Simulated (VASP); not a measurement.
A run of VASP 6.6.1 is set up as follows.

INCAR

```
SYSTEM = LiBr
  PREC = Accurate
  ENCUT = 520
  EDIFF = 1E-6
  ISMEAR = 0
  SIGMA = 0.02
  LREAL = .FALSE.
  LASPH = .TRUE.
  NELM = 60
  ALGO = Normal
  ISIF = 2
  LWAVE = .FALSE.
  LCHARG = .TRUE.
  GGA = PE
  LELF = .TRUE.
  LVHAR = .TRUE.
```

Contents of KPOINTS:

```
Automatic mesh
0
G
  8 8 8
  0 0 0
```

The input POSCAR:

```
LiBr
1.0
    0.0000000000      2.7506500000      2.7506500000
    2.7506500000      0.0000000000      2.7506500000
    2.7506500000      2.7506500000      0.0000000000
Br Li
1 1
Cartesian
    2.7506500000      2.7506500000      2.7506500000
    0.0000000000      0.0000000000      0.0000000000
```

Potentials or basis: VASP PAW PBE potentials, release 54 (Br, Li_sv).

Command:

```sh
$ cat potpaw_PBE.54/Br/POTCAR potpaw_PBE.54/Li_sv/POTCAR > POTCAR
$ mpirun -np 1 vasp_std > vasp.out
```

Problem. Estimate the band gap on the k mesh.

Solution. 4.95 eV, direct.

 As with any semilocal functional, this PBE gap is likely too small.

Timing: the PBE single point behind this (2 atoms in its input) took 14 s of wall time on one MPI rank of Intel Xeon Platinum 8488C (Sapphire Rapids). The host was shared, so the time is rough.
